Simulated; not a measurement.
# RbCl (P1) in the unnamed code: convergence with xc grid

Aim: find how far xc grid must go before the results for RbCl settle, at r2SCAN. This setting moves, with any that are tied to it; all else stays.

All numbers are computed with the unnamed code; they aren't measurements. Logs are shortened: lines on timing, memory, paths and dates and some standing lists are left out, and cuts for length are marked.

**1. The cell of the first run**

The typed cell holds 2 atoms: a = 3.936 Å, b = 3.936 Å, c = 3.936 Å, α = 90.00°, β = 90.00°, γ = 90.00°.

The cell comes from a database or a generator and needn't be the stable form of this composition.

The cell isn't the ideal one: atoms moved at random, drawn with an rms of 0.05 Å.

**2. With xc grid 1**

The input, input.yaml:

```yaml
crystal:
  lattice:
    - [3.93597051, 0.0, 0.0]
    - [0.0, 3.93597051, 0.0]
    - [0.0, 0.0, 3.93597051]
  atoms:
    - { symbol: Rb, position: [0.006914, 0.010037, -0.005913] }
    - { symbol: Cl, position: [0.507681, 0.514694, 0.511247] }
hamiltonian:
  xc: r2scan
  pseudopotentials: { kind: paw, source: jth }
kpoints:
  mp_grid: { grid: [5, 5, 5] }
scf:
  occupations: { method: gaussian, width: 0.1 }
output:
  forces: true
  stress: true
  eigenvalues: true
basis:
  xc_grid: 1
```

Potentials or basis: JTH PAW.

Started as:

```sh
dft run input.yaml --threads 2 --pin off --max-ram 5632MiB --backend cpu --events-out ev --progress --plain --runs-dir out
```

Wall time 18 s (2 threads of Intel Xeon at 2.50GHz (Skylake/Cascade Lake), shared host); peak memory 0.53 GiB.

Results:

* Free energy: -4362.6408 eV
* Pressure: 0.2 GPa
* Largest force: 0.073 eV/Å
* Band gap on the k mesh: 5.77 eV, indirect (least direct gap 5.83 eV)

**3. With xc grid 2**

Changes to input.yaml since step 2:

```diff
@@ -20,2 +20,2 @@
 basis:
-  xc_grid: 1
+  xc_grid: 2
```

Potentials or basis: JTH PAW.

Started as:

```sh
dft run input.yaml --threads 2 --pin off --max-ram 5632MiB --backend cpu --events-out ev --progress --plain --runs-dir out
```

It took 21 s on 2 threads of Intel Xeon at 2.50GHz (Skylake/Cascade Lake), shared host; peak memory 0.54 GiB.

Results:

```
Free energy            : -4362.6379 eV
Pressure               : 0.1 GPa
Largest force          : 0.073 eV/Å
Band gap on the k mesh : 5.77 eV, indirect (least direct gap 5.83 eV)
```

**4. With xc grid 3**

Changes to input.yaml since step 3:

```diff
@@ -20,2 +20,2 @@
 basis:
-  xc_grid: 2
+  xc_grid: 3
```

Started as:

```sh
dft run input.yaml --threads 2 --pin off --max-ram 5632MiB --backend cpu --events-out ev --progress --plain --runs-dir out
```

Wall time 20 s (2 threads of Intel Xeon at 2.50GHz (Skylake/Cascade Lake), shared host); peak memory 0.59 GiB.

The run converged. Its results:

```
Free energy            : -4362.6380 eV
Pressure               : 0.1 GPa
Largest force          : 0.073 eV/Å
Band gap on the k mesh : 5.77 eV, indirect (least direct gap 5.83 eV)
```

**5. With xc grid 4**

Changes to input.yaml since step 4:

```diff
@@ -20,2 +20,2 @@
 basis:
-  xc_grid: 3
+  xc_grid: 4
```

Started as:

```sh
dft run input.yaml --threads 2 --pin off --max-ram 5632MiB --backend cpu --events-out ev --progress --plain --runs-dir out
```

Wall time 23 s (2 threads of Intel Xeon at 2.50GHz (Skylake/Cascade Lake), shared host); peak memory 0.7 GiB.

Results (log left out):

- Free energy: -4362.6380 eV
- Pressure: 0.1 GPa
- Largest force: 0.073 eV/Å
- Band gap on the k mesh: 5.77 eV, indirect (least direct gap 5.83 eV)

**6. With xc grid 5**

Changes to input.yaml since step 5:

```diff
@@ -20,2 +20,2 @@
 basis:
-  xc_grid: 4
+  xc_grid: 5
```

Potentials or basis: JTH PAW.

Started as:

```sh
dft run input.yaml --threads 2 --pin off --max-ram 5632MiB --backend cpu --events-out ev --progress --plain --runs-dir out
```

Log:

```text
Warning: the checks of this Rb dataset prove no rule for summing its radial tables, as where they were carried onto another mesh than they were made on, and Gregory's rule is taken, under which a leading mesh point left out moves its sums only by what lay on the interval it spanned. That does not make them correct, and they differ from Quantum ESPRESSO's on this file; a re-export a fraction of a mesh step off can move them. hamiltonian.pseudopotentials.radial_quadrature: simpson_from_first_knot sums it by `pw.x`'s rule; on a PAW file no value gives `pw.x`'s numbers. What more to know: hamiltonian.pseudopotentials.radial_quadrature, in the input reference
Warning: the checks of this Cl dataset prove no rule for summing its radial tables, as where they were carried onto another mesh than they were made on, and Gregory's rule is taken, under which a leading mesh point left out moves its sums only by what lay on the interval it spanned. That does not make them correct, and they differ from Quantum ESPRESSO's on this file; a re-export a fraction of a mesh step off can move them. hamiltonian.pseudopotentials.radial_quadrature: simpson_from_first_knot sums it by `pw.x`'s rule; on a PAW file no value gives `pw.x`'s numbers. What more to know: hamiltonian.pseudopotentials.radial_quadrature, in the input reference
Warning: RAYON_NUM_THREADS=2 ignored (pool sized by the plan → 2); use --threads N
Engine: dft, x86_64-unknown-linux-gnu
Pseudopotentials: kind: paw
Pseudopotential: Rb, paw, valence charge 9, recommended cutoff 660 eV (normal), Rb.paw
Pseudopotential: Cl, paw, valence charge 7, recommended cutoff 930 eV (normal), Cl.paw
Functional definition: r2SCAN
  parameter k0 = 0.174
  parameter k1 = 0.065
  parameter a1 = 4.9479
  exchange = r2scan_x(k0 = k0, k1 = k1, a1 = a1)
  correlation = r2scan_c
Crystal: 2 atoms, lattice volume = 60.976 Å³
Basis set: ecut = 930 eV, 3887 PW (Γ), exchange–correlation on 200×200×200 points (125 copies of the dense FFT grid, shifted against one another)
Bands: 12, of which v1, the nominal top of the filled ones, is band 8 counted from 1 (7 counted from 0)
Symmetry: 1 space group operations
Space group: P1 (ITA 1), of the structure as read, at distance tolerance 3.9e-5 Å
k-points: 63 of 125 (time reversal used)
Non-local potential: Rb, projectors of the file, l = 0: 2, l = 1: 2, l = 2: 1
Non-local potential: Cl, projectors of the file, l = 0: 2, l = 1: 2
PAW form: soft (Blöchl's): semilocal exchange-correlation on the pseudo side does not see the compensation charge
PAW frozen core: Rb, regenerated for the run's functional (the file was generated under x = pbe(κ = 0.804, μ = 0.2195149727645171), c = pbe(β = 0.06672455060314922))
PAW frozen core: Cl, regenerated for the run's functional (the file was generated under x = pbe(κ = 0.804, μ = 0.2195149727645171), c = pbe(β = 0.06672455060314922))
PAW one-centre angular grid: Rb, 302 points (default); XC on 160 Gauss nodes
PAW one-centre angular grid: Cl, 302 points (default); XC on 160 Gauss nodes
Initial density: superposition of atomic densities (chi_scale 0.1, normalization cell, long waves kept (reshape's long-wave potential 0.00 eV rms))
Initial wavefunctions: pseudopotential atomic-orbital guess
Functional: x = r2scan, c = r2scan; τ floored in thin density (d = 2e-4 eV/Å³)
SCF iter   1: F=—  HF=-4363.701271 eV  |F-HF|=—  |Δ(HF+E_count)|=         —  Δρ=6.44e-2  dr2=3.07e0  dr2_τ=1.33e-1  ethr=3.10e-3  ⟨swp⟩=11.2  Hψ=7862  notcnv=0
preconditioner: auto → none  [insulator: Δε(μ)=3.797 eV  Ē_g=14.437 eV  σ=0.100 eV  W_gap=1.00  n_scr=6 (ndim 8)  ℏωp=17.8 eV  f_vac=0.001  D(μ)=0.00/eV (n_scr^D=0)  ε∞_Penn≈2.5]
SCF iter   2: F=—  HF=-4362.644963 eV  |F-HF|=—  |Δ(HF+E_count)|=    1.06e0  Δρ=2.93e-2  dr2=1.60e-1  dr2_τ=1.37e-1  ethr=3.10e-3  ⟨swp⟩=5.1  Hψ=2628  notcnv=0
SCF iter   3: F=—  HF=-4362.632368 eV  |F-HF|=—  |Δ(HF+E_count)|=   1.26e-2  Δρ=1.41e-2  dr2=2.71e-2  dr2_τ=2.20e-3  ethr=9.98e-4  ⟨swp⟩=2.0  Hψ=1449  notcnv=0
SCF iter   4: F=—  HF=-4362.637670 eV  |F-HF|=—  |Δ(HF+E_count)|=   5.30e-3  Δρ=2.20e-3  dr2=7.37e-4  dr2_τ=4.71e-4  ethr=1.69e-4  ⟨swp⟩=3.0  Hψ=1191  notcnv=0
SCF iter   5: F=—  HF=-4362.637940 eV  |F-HF|=—  |Δ(HF+E_count)|=   2.69e-4  Δρ=1.44e-4  dr2=6.89e-6  dr2_τ=7.92e-6  ethr=4.60e-6  ⟨swp⟩=2.3  Hψ=1245  notcnv=0
SCF iter   6: F=—  HF=-4362.637969 eV  |F-HF|=—  |Δ(HF+E_count)|=   2.90e-5  Δρ=3.07e-5  dr2=4.69e-7  dr2_τ=4.33e-7  ethr=4.30e-8  ⟨swp⟩=3.1  Hψ=1434  notcnv=0
SCF iter   7: F=-4362.637969 eV  HF=-4362.637969 eV  |F-HF|=1.66e-8  |Δ(HF+E_count)|=   3.53e-8  Δρ=7.77e-6  dr2=2.91e-8  dr2_τ=9.09e-9  ethr=6.25e-10  ⟨swp⟩=11.4  Hψ=6850  notcnv=0
SCF 1 converged in 7 iterations: F = -4362.637969 eV  dr2 = 2.91e-8
SCF converged after 7 iterations
Free energy (F): -4362.637969 eV
Harris-Foulkes:  -4362.637969 eV  (|F-HF|=1.66e-8)
Internal energy: -4362.637969 eV  (E = F + TS)
E sigma→0 (E₀):  -4362.637969 eV
Fermi energy:    5.177217 eV
--- Per-component energies (eV) ---
  E_band       = -95.994957
  E_kinetic    = 410.430392
  E_local      = -483.756405  (includes V_loc(G=0)·N_el)
  E_nonlocal   = -85.373241
  E_hartree    = 175.713743
  E_xc         = -292.234986
  E_vxc        = -349.643923  (∫ρ·V_xc dr)
  E_paw        = -3227.742878  (= ΣΔE_a)
  E_vpaw       = 43.344022  (= ΣTr[D̂ρ^β])
  E_aug_tail   = 0.000465  (compensation charges beyond the density's cutoff)
  E_vtau       = 17.578447  (kinetic-family band-sum trace: ∫τ·v_τ [+ j·A + Jᵃ·Aᵃ] dr)
  E_ewald      = -859.392118
  E_core_change = -0.282939  (= ΣΔE_core)
  E_smearing   = -0.000000  (= −TS)
  E_closure    = 0.000000  (closes the sum)
  Σ components = -4362.637969   (vs F -4362.637969, Δ=0.00e0)
--- Forces (eV/Å), atoms counted from 1 ---
  atom   1  Rb     0.00319412     0.01939378     0.07048525
  atom   2  Cl    -0.00319348    -0.01938460    -0.07046681
  max |Σ_I F_I| component: 1.84e-5 eV/Å
--- Stress (GPa, compression-positive) ---
        0.140804       0.000825       0.003001
        0.000825       0.139668       0.018198
        0.003001       0.018198       0.125384
  P = ⅓ Tr σ = 0.1353 GPa (1.353 kbar)
--- Band table (eV; the first three rows and the last of 63) ---
  k-point 0: bands = ["-23.0254", "-10.6147", "-6.3809", "-6.3808", "-6.3804", "2.2309", "2.2329", "2.2330", "8.0603", "9.2058", "9.2184", "14.2457"]
  k-point 1: bands = ["-23.0129", "-10.6197", "-6.4613", "-6.3571", "-6.3571", "1.6668", "2.1987", "2.1987", "8.9538", "9.5373", "10.0745", "14.0350"]
  k-point 2: bands = ["-22.9925", "-10.6322", "-6.5737", "-6.3182", "-6.3181", "0.9324", "2.1406", "2.1409", "10.3785", "10.6949", "11.4133", "13.1989"]
  k-point 62: bands = ["-22.9699", "-10.5113", "-6.6760", "-6.4781", "-6.4590", "1.2424", "1.7574", "1.9666", "10.7863", "11.1110", "11.4164", "12.6215"]
```

It took 29 s on 2 threads of Intel Xeon at 2.50GHz (Skylake/Cascade Lake), shared host; peak memory 0.93 GiB.

What came out:

| Quantity | Value |
| --- | --- |
| Free energy | -4362.6380 eV |
| Pressure | 0.1 GPa |
| Largest force | 0.073 eV/Å |
| Band gap on the k mesh | 5.77 eV, indirect (least direct gap 5.83 eV) |

**7. Summary**

| xc grid | energy less the tightest run, at zero smearing (meV/atom) | SCF cycles | CPU time (s) | peak memory (GiB) |
| --- | --- | --- | --- | --- |
| 1 | -1.41 | 7 | 35 | 0.53 |
| 2 | 0.05 | 7 | 41 | 0.54 |
| 3 | 0.01 | 7 | 38 | 0.59 |
| 4 | 0.00 | 7 | 45 | 0.7 |
| 5 | 0.00 | 7 | 56 | 0.93 |

Against the tightest run, the energy stays within 1 meV/atom from 2 on. The tightest run that finished is the yardstick and may itself not be fully converged.

Caveats: odd divisions of the mesh miss points on the zone boundary, where band edges often lie, so the gap on the mesh can be too wide.
